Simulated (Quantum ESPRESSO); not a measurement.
## BiBrO under changes of volume

One of the cells (20.644 Å³/atom); the others are scaled copies at fixed shape and fractional positions:

```
Bi Br O
1.0
     3.91600    0.00000    0.00000
     0.00000    3.91600    0.00000
     0.00000    0.00000    8.07700
Bi Br O
2 2 2
Direct
  0.50000 0.00000 0.84600
  0.00000 0.50000 0.15400
  0.50000 0.00000 0.34700
  0.00000 0.50000 0.65300
  0.50000 0.50000 0.00000
  0.00000 0.00000 0.00000
```

| Quantity | Value |
| --- | --- |
| Program | Quantum ESPRESSO 7.5 |
| Functional | LDA |
| Potentials or basis | PseudoDojo 0.4.1 SR LDA standard |
| Cutoff | 1143 eV |
| Density cutoff | 4572 eV |
| k mesh | 6 × 6 × 3 |
| Occupations | fermi-dirac, width 0.05 eV |
| Spin | no spin polarisation |

```csv
volume (Å³/atom),energy over the lowest point (meV/atom),pressure (GPa),gap on the mesh (eV)
19.405,8.53,3.9,2.17
19.818,1.46,1.6,2.15
20.231,0.00,-0.5,2.14
20.644,3.54,-2.3,2.12
21.056,11.55,-3.9,2.10
21.469,?,?,?
21.882,39.09,-6.7,2.05
```

What does the run at 21.469 Å³/atom give?

Energy over the lowest point 23.54 meV/atom; pressure -5.4 GPa; gap on the mesh 2.07 eV.

Worked out: A Birch-Murnaghan fit of order 3 (a polynomial in V^(-2/3)) to the other rows has its minimum at 20.14 Å³/atom with B0 = V·E''(V) = 97 GPa and B' = 4.6 at fixed shape and positions, which overstates the stiffness. It gives 23.54 meV/atom at 21.469 Å³/atom, against the run's 23.54, and -dE/dV = -5.4 GPa, against -5.4. A straight line through the other rows of the gap, of slope -0.975 eV per unit of ln V, gives 2.08 eV, against the run's 2.07.

Energies are extrapolated to zero smearing.

Caveats: spin-orbit coupling is left out, which as a rule narrows the gap of such compounds by several tenths of an eV; an odd mesh through Γ misses points on the zone boundary, where band edges often lie.

Timing: 7 timed runs behind this (LDA single point; inputs of 6 atoms) needed 40 to 49 s of wall time each (median 43 s), on 2 MPI ranks of Intel Xeon 6975P-C (Granite Rapids). Launch command: `OMP_NUM_THREADS=1 mpirun -n 2 pw.x -nk 2 -in pw.in > pw.out`. The hosts were shared, so the times are rough.
